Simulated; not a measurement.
# Sr2CuO2F2 (Imm2): reference runs

Aim: a first look at Sr2CuO2F2 with PBE, on the cell as given and on a disturbed one.

All numbers are computed with an electronic-structure code; they aren't measurements. Logs are shortened: lines on timing, memory, paths and dates and some standing lists are left out, and cuts for length are marked.

## 1. The structure

It takes space group Imm2 (No. 44, orthorhombic). The conventional cell has a = 3.837 Å, b = 4.412 Å, c = 12.740 Å, α = 90.00°, β = 90.00°, γ = 90.00°. Sr (site symmetry mm2) is surrounded by 4 F at 2.39 to 2.61 Å and 2 O at 2.48 Å. Around Sr (site symmetry mm2) lie 2 O at 2.36 Å and 2 F at 2.46 Å. Around Cu (site symmetry mm2) lie 2 O at 1.92 Å. Around F (site symmetry mm2) lie 2 Cu at 2.21 Å. F (site symmetry mm2) is surrounded by 4 Sr at 2.39 to 2.46 Å. O (site symmetry mm2) has 2 Cu at 1.92 Å as nearest neighbours. Around O (site symmetry mm2) lie 4 Sr at 2.36 to 2.48 Å.

The cell comes from a database or a generator and needn't be the stable form of this composition.

## 2. Single point, PBE

The input, input.yaml:

```yaml
crystal:
  lattice:
    - [-1.918311, 2.206103, 6.370201]
    - [1.918311, -2.206103, 6.370201]
    - [1.918311, 2.206103, -6.370201]
  atoms:
    - { symbol: Sr, position: [0.35084, 0.35084, 0.0] }
    - { symbol: Sr, position: [0.653504, 0.653504, 0.0] }
    - { symbol: Cu, position: [0.000283, 0.000283, 0.0] }
    - { symbol: F, position: [0.489429, 0.989429, 0.5] }
    - { symbol: F, position: [0.239063, 0.739063, 0.5] }
    - { symbol: O, position: [0.004987, 0.504987, 0.5] }
    - { symbol: O, position: [0.761893, 0.261893, 0.5] }
hamiltonian:
  xc: pbe
  pseudopotentials: { kind: paw }
kpoints:
  mp_grid: { grid: [9, 9, 9] }
scf:
  occupations: { method: fermi_dirac, width: 0.05 }
output:
  forces: true
  stress: true
  eigenvalues: true
```

Potentials or basis: built-in PAW.

On the command line:

```bash
$ dft run input.yaml --threads 4 --pin off --max-ram 10240MiB --backend cpu --events-out ev --progress --plain --runs-dir out
```

Output:

```text
Warning: RAYON_NUM_THREADS=4 ignored (pool sized by the plan → 4); use --threads N
basis.fft_grid_basis auto: the FFT boxes are laid along the combinations [[1, 0, 1], [0, 1, 1], [0, 0, 1]] of the cell's own vectors, 4.412, 3.837 and 7.009 Å long. The dense box has 30×27×48 points. Along the cell's own vectors, as sized, it would have 48×48×48, 2.84 times as many. Of the 4 symmetry operations that the crystal satisfies within crystal.symmetry.tolerance (time reversal apart; of a slab, those that keep its plane) the dense box along the cell's own vectors carries 4, and the one as laid loses 3 of those. basis.fft_grid_basis: typed keeps the cell's own vectors: state it where this run's energies or levels are differenced outside the engine with another run's, or held beside a run that keeps those vectors.
Engine: dft, x86_64-unknown-linux-gnu
Pseudopotentials: kind: paw
Pseudopotential: Sr, paw, valence charge 10, recommended cutoff 420 eV (normal), Sr.paw
Pseudopotential: Cu, paw, valence charge 19, recommended cutoff 420 eV (normal), Cu.paw
Pseudopotential: F, paw, valence charge 7, recommended cutoff 420 eV (normal), F.paw
Pseudopotential: O, paw, valence charge 6, recommended cutoff 420 eV (normal), O.paw
Functional definition: PBE
  parameter kappa = 0.804
  parameter beta = 0.06672455060314922
  exchange = pbe_x(kappa = kappa, mu = beta*pi^2/3)
  correlation = pbe_c(beta = beta)
Crystal: 7 atoms, lattice volume = 107.835 Å³
Basis set: ecut = 420 eV, 2109 PW (Γ), FFT grids on a1+a3, a2+a3, a3, exchange–correlation on 60×54×96 points (8 copies of the dense FFT grid, shifted against one another)
Bands: 40, of which v1, the nominal top of the filled ones, is band 33 counted from 1 (32 counted from 0)
Symmetry: 4 space group operations
Space group: Imm2 (ITA 44), of the structure as read, at distance tolerance 4.8e-5 Å
k-points: 125 of 729 (time reversal used)
Non-local potential: Sr, projectors of the file, l = 0: 3, l = 1: 2, l = 2: 2
Non-local potential: Cu, projectors of the file, l = 0: 3, l = 1: 2, l = 2: 3, l = 3: 1
Non-local potential: F, projectors of the file, l = 0: 2, l = 1: 2, l = 2: 1
Non-local potential: O, projectors of the file, l = 0: 2, l = 1: 2, l = 2: 1
PAW form: soft (Blöchl's): semilocal exchange-correlation on the pseudo side does not see the compensation charge
PAW one-centre angular grid: Sr, 110 points (default); XC on 64 Gauss nodes
PAW one-centre angular grid: Cu, 590 points (default); XC on 64 Gauss nodes
PAW one-centre angular grid: F, 110 points (default); XC on 64 Gauss nodes
PAW one-centre angular grid: O, 110 points (default); XC on 64 Gauss nodes
Initial density: superposition of atomic densities (neutral atoms: chi_scale 0, normalization atom), corrected by the library's trained network
Initial wavefunctions: pseudopotential atomic-orbital guess
Functional: x = pbe(κ = 0.804, μ = 0.2195149727645171), c = pbe(β = 0.06672455060314922)
SCF iter   1: F=—  HF=-16471.373823 eV  |F-HF|=—  |Δ(HF+E_count)|=         —  Δρ=1.04e-2  dr2=8.95e-2  ethr=1.77e-3  ⟨swp⟩=9.1  Hψ=25317  notcnv=0  defer=34
preconditioner: auto → LDOS  [metal: Δε(μ)=0.083 eV  Ē_g=14.026 eV  σ=0.050 eV  W_gap=0.38  n_scr=32 (ndim 8)  ℏωp=26.0 eV  f_vac=0.055  D(μ)=4.04/eV (n_scr^D=32)  β→1.0]
SCF iter   2: F=—  HF=-16471.369114 eV  |F-HF|=—  |Δ(HF+E_count)|=   4.71e-3  Δρ=6.63e-3  dr2=2.99e-2  ethr=1.38e-4  ⟨swp⟩=2.2  Hψ=9133  notcnv=0  defer=264
SCF iter   3: F=—  HF=-16471.364109 eV  |F-HF|=—  |Δ(HF+E_count)|=   5.00e-3  Δρ=3.57e-3  dr2=1.29e-2  ethr=4.61e-5  ⟨swp⟩=2.0  Hψ=8589  notcnv=0  defer=264
SCF iter   4: F=—  HF=-16471.363325 eV  |F-HF|=—  |Δ(HF+E_count)|=   7.85e-4  Δρ=1.63e-3  dr2=1.94e-3  ethr=1.98e-5  ⟨swp⟩=1.0  Hψ=4964  notcnv=0  defer=263
SCF iter   5: F=—  HF=-16471.363186 eV  |F-HF|=—  |Δ(HF+E_count)|=   1.39e-4  Δρ=1.23e-3  dr2=1.27e-3  ethr=2.98e-6  ⟨swp⟩=2.0  Hψ=5151  notcnv=0  defer=263
SCF iter   6: F=—  HF=-16471.363107 eV  |F-HF|=—  |Δ(HF+E_count)|=   7.89e-5  Δρ=5.77e-4  dr2=3.97e-4  ethr=1.96e-6  ⟨swp⟩=1.5  Hψ=5361  notcnv=0  defer=263
SCF iter   7: F=—  HF=-16471.363093 eV  |F-HF|=—  |Δ(HF+E_count)|=   1.37e-5  Δρ=5.77e-4  dr2=3.11e-4  ethr=6.11e-7  ⟨swp⟩=1.0  Hψ=5167  notcnv=0  defer=259
SCF iter   8: F=—  HF=-16471.363073 eV  |F-HF|=—  |Δ(HF+E_count)|=   1.95e-5  Δρ=3.56e-4  dr2=1.28e-4  ethr=4.78e-7  ⟨swp⟩=1.0  Hψ=4793  notcnv=0  defer=259
SCF iter   9: F=—  HF=-16471.363066 eV  |F-HF|=—  |Δ(HF+E_count)|=   7.02e-6  Δρ=6.58e-5  dr2=4.39e-6  ethr=1.96e-7  ⟨swp⟩=1.0  Hψ=4740  notcnv=0  defer=259
SCF iter  10: F=—  HF=-16471.362960 eV  |F-HF|=—  |Δ(HF+E_count)|=   1.07e-4  Δρ=1.44e-5  dr2=1.24e-7  ethr=6.76e-9  ⟨swp⟩=2.5  Hψ=8112  notcnv=0  defer=259
SCF iter  11: F=-16471.362960 eV  HF=-16471.362960 eV  |F-HF|=1.58e-9  |Δ(HF+E_count)|=   1.94e-7  Δρ=4.08e-6  dr2=1.26e-8  ethr=1.54e-10  ⟨swp⟩=10.6  Hψ=22234  notcnv=0
SCF 1 converged in 11 iterations: F = -16471.362960 eV  dr2 = 1.26e-8
SCF converged after 11 iterations
Free energy (F): -16471.362960 eV
Harris-Foulkes:  -16471.362960 eV  (|F-HF|=1.58e-9)
Internal energy: -16471.321432 eV  (E = F + TS)
E sigma→0 (E₀):  -16471.342196 eV
Entropy (-TS):   -0.041528 eV (-5.933 meV/atom)
Fermi energy:    7.050804 eV
--- Per-component energies (eV) ---
  E_band       = -721.728065
  E_kinetic    = 1552.952584
  E_local      = -8920.930426  (includes V_loc(G=0)·N_el)
  E_nonlocal   = 1042.296158
  E_hartree    = 3589.016088
  E_xc         = -744.133371
  E_vxc        = -833.313342  (∫ρ·V_xc dr)
  E_paw        = -7771.441954  (= ΣΔE_a)
  E_vpaw       = -740.781409  (= ΣTr[D̂ρ^β])
  E_aug_tail   = 0.009254  (compensation charges beyond the density's cutoff)
  E_ewald      = -5219.089765
  E_smearing   = -0.041528  (= −TS)
  E_closure    = -0.000000  (closes the sum)
  Σ components = -16471.362960   (vs F -16471.362960, Δ=0.00e0)
--- Forces (eV/Å), atoms counted from 1 ---
  atom   1  Sr     0.00000000     0.00000000    -0.10567087
  atom   2  Sr     0.00000000     0.00000000     0.05560912
  atom   3  Cu     0.00000000     0.00000000    -0.02106722
  atom   4  F      0.00000000     0.00000000     0.12594280
  atom   5  F      0.00000000     0.00000000    -0.04532777
  atom   6  O      0.00000000     0.00000000    -0.00674110
  atom   7  O      0.00000000     0.00000000    -0.00271129
  max |Σ_I F_I| component: 3.37e-5 eV/Å
--- Stress (GPa, compression-positive) ---
       -0.113110       0.000000       0.000000
        0.000000       0.512177       0.000000
        0.000000       0.000000       0.904759
  P = ⅓ Tr σ = 0.4346 GPa (4.346 kbar)
--- Band table (eV; the first three rows and the last of 125) ---
  k-point 0: bands = ["-104.7562", "-62.3244", "-62.0580", "-62.0406", "-25.4168", "-25.2891", "-16.0731", "-15.1124", "-9.8128", "-8.6327", "-7.5359", "-7.5291", "-7.3202", "-7.2907", "-7.2764", "-6.2963", "1.7262", "2.1494", "2.3401", "3.1683", "3.4111", "3.4796", "4.2863", "4.9281", "5.1559", "5.1967", "5.2357", "5.2697", "5.5554", "5.5997", "6.2723", "6.8039", "6.9016", "9.3498", "12.5787", "13.2014", "14.6807", "14.8230", "15.4828", "15.7971"]
  k-point 1: bands = ["-104.7562", "-62.3245", "-62.0580", "-62.0406", "-25.4089", "-25.2869", "-16.0693", "-15.1319", "-9.7917", "-8.7628", "-7.5596", "-7.4688", "-7.3313", "-7.2832", "-7.2655", "-6.2318", "1.6722", "2.1888", "2.3323", "3.1509", "3.4267", "3.4828", "3.8042", "4.6615", "4.8037", "5.2989", "5.3147", "5.5044", "5.7096", "6.0336", "6.3869", "6.7460", "6.8510", "9.9062", "12.4915", "13.3676", "14.3531", "14.9419", "15.3426", "15.5300"]
  k-point 2: bands = ["-104.7562", "-62.3245", "-62.0580", "-62.0406", "-25.3897", "-25.2808", "-16.0616", "-15.1796", "-9.7322", "-9.0089", "-7.6069", "-7.3946", "-7.3410", "-7.3203", "-7.2380", "-6.0496", "1.4720", "2.2697", "2.2848", "2.9317", "3.1720", "3.4205", "3.5195", "4.3400", "4.5011", "5.3366", "5.3775", "5.9551", "6.1083", "6.5274", "6.6170", "6.7395", "6.8506", "11.1194", "12.1036", "13.5418", "14.0282", "14.8865", "15.1408", "15.2806"]
  k-point 124: bands = ["-104.7562", "-62.3245", "-62.0580", "-62.0406", "-25.4032", "-25.2950", "-16.0710", "-15.1237", "-9.7866", "-8.6935", "-7.5518", "-7.5325", "-7.3050", "-7.2920", "-7.2862", "-6.2664", "1.7386", "2.2856", "2.3119", "3.0605", "3.3942", "3.4607", "3.8582", "4.6355", "4.8135", "5.2604", "5.2843", "5.5132", "5.7022", "5.9120", "6.3905", "6.7959", "6.8790", "10.4108", "11.9381", "12.8851", "14.4725", "14.5226", "15.2894", "15.3989"]
```

It took 6.8 s on 4 threads of Intel Xeon Platinum 8488C (Sapphire Rapids), shared host; peak memory 0.73 GiB.

Results:

* Free energy: -16471.3630 eV
* Pressure: 0.4 GPa
* Largest force: 0.126 eV/Å
* Band gap on the k mesh: none (metal or under the smearing width)

Forces in eV/Å, atoms in the order of the input:
```
Sr   0.000  0.000 -0.106
Sr   0.000  0.000  0.056
Cu   0.000  0.000 -0.021
F    0.000  0.000  0.126
F    0.000  0.000 -0.045
O    0.000  0.000 -0.007
O    0.000  0.000 -0.003
```

Caveat: the pressure holds a Pulay correction of +0.5 GPa for the finite cutoff; an odd number of electrons without spin polarisation forces a metal; a magnetic or distorted state may lie lower; the run has no spin polarisation; semilocal functionals often make such compounds metallic where correlation or magnetic order opens a gap, which also shifts bond lengths. With open d or f shells a metallic result of PBE can be an artefact of self-interaction; +U or a hybrid may open a gap.

## 3. Single point, PBE (atoms moved at random, drawn with an rms of 0.05 Å)

The input, input.yaml:

```yaml
crystal:
  lattice:
    - [-1.918311, 2.206103, 6.370201]
    - [1.918311, -2.206103, 6.370201]
    - [1.918311, 2.206103, -6.370201]
  atoms:
    - { symbol: Sr, position: [0.341482, 0.351234, -0.010109] }
    - { symbol: Sr, position: [0.653236, 0.653444, 0.004031] }
    - { symbol: Cu, position: [0.013351, -0.004993, 0.005191] }
    - { symbol: F, position: [0.493261, 0.991529, 0.505625] }
    - { symbol: F, position: [0.241579, 0.737006, 0.503438] }
    - { symbol: O, position: [0.003522, 0.511481, 0.504499] }
    - { symbol: O, position: [0.752065, 0.258126, 0.48671] }
hamiltonian:
  xc: pbe
  pseudopotentials: { kind: paw }
kpoints:
  mp_grid: { grid: [9, 9, 9] }
scf:
  occupations: { method: fermi_dirac, width: 0.05 }
output:
  forces: true
  stress: true
  eigenvalues: true
```

Potentials or basis: built-in PAW.

On the command line:

```bash
$ dft run input.yaml --threads 4 --pin off --max-ram 10240MiB --backend cpu --events-out ev --progress --plain --runs-dir out
```

Output:

```text
Warning: RAYON_NUM_THREADS=4 ignored (pool sized by the plan → 4); use --threads N
[... 80 lines left out ...]
--- Band table (eV; the first three rows and the last of 365) ---
  k-point 0: bands = ["-104.7557", "-62.3247", "-62.0609", "-62.0379", "-25.4463", "-25.3099", "-16.1270", "-15.0288", "-9.8419", "-8.6013", "-7.5478", "-7.5415", "-7.3499", "-7.3174", "-7.2966", "-6.3177", "1.6803", "2.1190", "2.2919", "3.2068", "3.4762", "3.5454", "4.2212", "4.8826", "5.0703", "5.2273", "5.2672", "5.2849", "5.4793", "5.7442", "6.2983", "6.8448", "6.9278", "9.3414", "12.5537", "13.1270", "14.6954", "14.7956", "15.4361", "15.8092"]
  k-point 1: bands = ["-104.7557", "-62.3248", "-62.0609", "-62.0379", "-25.4390", "-25.3075", "-16.1235", "-15.0469", "-9.8215", "-8.7285", "-7.5756", "-7.4811", "-7.3555", "-7.3050", "-7.2915", "-6.2596", "1.6273", "2.1563", "2.2832", "3.1926", "3.4909", "3.5469", "3.7618", "4.6362", "4.7920", "5.2911", "5.3298", "5.5248", "5.6501", "6.1001", "6.4099", "6.7791", "6.8810", "9.8970", "12.4770", "13.2981", "14.3625", "14.9019", "15.3121", "15.4986"]
  k-point 2: bands = ["-104.7557", "-62.3248", "-62.0609", "-62.0379", "-25.4213", "-25.3005", "-16.1164", "-15.0911", "-9.7637", "-8.9673", "-7.6240", "-7.4192", "-7.3709", "-7.3295", "-7.2600", "-6.0906", "1.4301", "2.2304", "2.2367", "2.9113", "3.2197", "3.4806", "3.5856", "4.3327", "4.4815", "5.3339", "5.3780", "5.9682", "6.0804", "6.5488", "6.6478", "6.7645", "6.8681", "11.1085", "12.1057", "13.5178", "13.9905", "14.8279", "15.1210", "15.2628"]
  k-point 364: bands = ["-104.7557", "-62.3248", "-62.0609", "-62.0380", "-25.4157", "-25.3004", "-16.1073", "-15.1164", "-9.7860", "-9.0441", "-7.6105", "-7.4445", "-7.4241", "-7.2917", "-7.2160", "-5.9577", "1.2291", "2.2078", "2.2326", "2.8536", "3.2680", "3.4599", "3.5663", "4.3311", "4.5784", "5.3584", "5.4367", "6.0106", "6.1331", "6.6226", "6.6448", "6.7724", "6.9758", "11.4730", "11.9673", "13.4044", "14.1074", "14.5843", "14.7688", "15.3649"]
```

Wall time 19 s (4 threads of Intel Xeon Platinum 8488C (Sapphire Rapids), shared host); peak memory 1.3 GiB.

Results:

| Item | Value |
| --- | --- |
| Free energy | -16471.3242 eV |
| Pressure | 0.3 GPa |
| Largest force | 0.701 eV/Å |
| Band gap on the k mesh | none (metal or under the smearing width) |

Forces on the atoms (eV/Å):
```
Sr  -0.009  0.142 -0.296
Sr  -0.105 -0.014  0.262
Cu   0.657 -0.233 -0.072
F   -0.007  0.005  0.121
F   -0.012 -0.202  0.036
O   -0.637  0.116 -0.004
O    0.113  0.186 -0.048
```

Levels at points of the mesh, in eV from the Fermi level:
| k point | band 30 | band 31 | band 32 | band 33 | band 34 | band 35 | band 36 | band 37 |
| --- | --- | --- | --- | --- | --- | --- | --- | --- |
| (0.00, 0.00, 0.00) | -1.31 | -0.75 | -0.21 | -0.12 | 2.29 | 5.50 | 6.08 | 7.64 |

Caveat: the pressure holds a Pulay correction of +0.5 GPa for the finite cutoff; an odd number of electrons without spin polarisation forces a metal; a magnetic or distorted state may lie lower; the run has no spin polarisation; semilocal functionals often make such compounds metallic where correlation or magnetic order opens a gap, which also shifts bond lengths.
